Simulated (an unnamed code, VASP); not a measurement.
## RbCl: VASP beside the unnamed code

```
Rb Cl
1.0
     4.15923    0.00000    0.00000
     0.00000    4.15923    0.00000
     0.00000    0.00000    4.15923
Rb Cl
1 1
Cartesian
  0.0000 0.0000 0.0000
  2.0796 2.0796 2.0796
```

Alike in both runs: task single point; functional PBE; k mesh 4 × 4 × 4; occupations gaussian, width 0.1 eV; collinear spin.

|  | VASP | unnamed code |
| --- | --- | --- |
| version | VASP 6.6.1 | unnamed code |
| potentials or method | VASP PAW PBE potentials, release 64 (Rb_sv, Cl) | scalar-relativistic, plane waves, PAW |
| plane-wave cutoff (eV) | 520 | 420 |
| valence electrons in the cell | 16 | 16 |

```tsv
	VASP	unnamed code	unnamed code less VASP
gap on the k mesh at the Fermi level (eV)	4.31	4.31	0.000
least direct gap on the mesh (eV)	4.41	4.41	0.000
pressure (GPa)	-1.4	-1.4	+0.01
net moment per atom (μB)	0.00	0.00	0.000
```

The unnamed code warned: «seeded_moment_not_kept».

A k mesh can miss the band edges. Expect the measured gap to be larger: semilocal functionals such as PBE lack the derivative discontinuity.

How long it took:

|  | VASP | unnamed code |
| --- | --- | --- |
| wall time | not given | 6.7 s |
| run on | 1 core | 1 thread |
| processor | Intel Xeon Platinum 8488C (Sapphire Rapids) | not recorded |
| launch command | `mpirun -np 1 vasp_std > vasp.out` | `dft run input.yaml --threads 1 --pin off --max-ram 1331MiB --backend cpu --events-out ev --progress --plain --runs-dir out` |

Each run was timed once on a host shared with other jobs, which can slow it. A run may also have computed things that aren't shown. The unnamed code was a development build. These times show the scale of the cost.
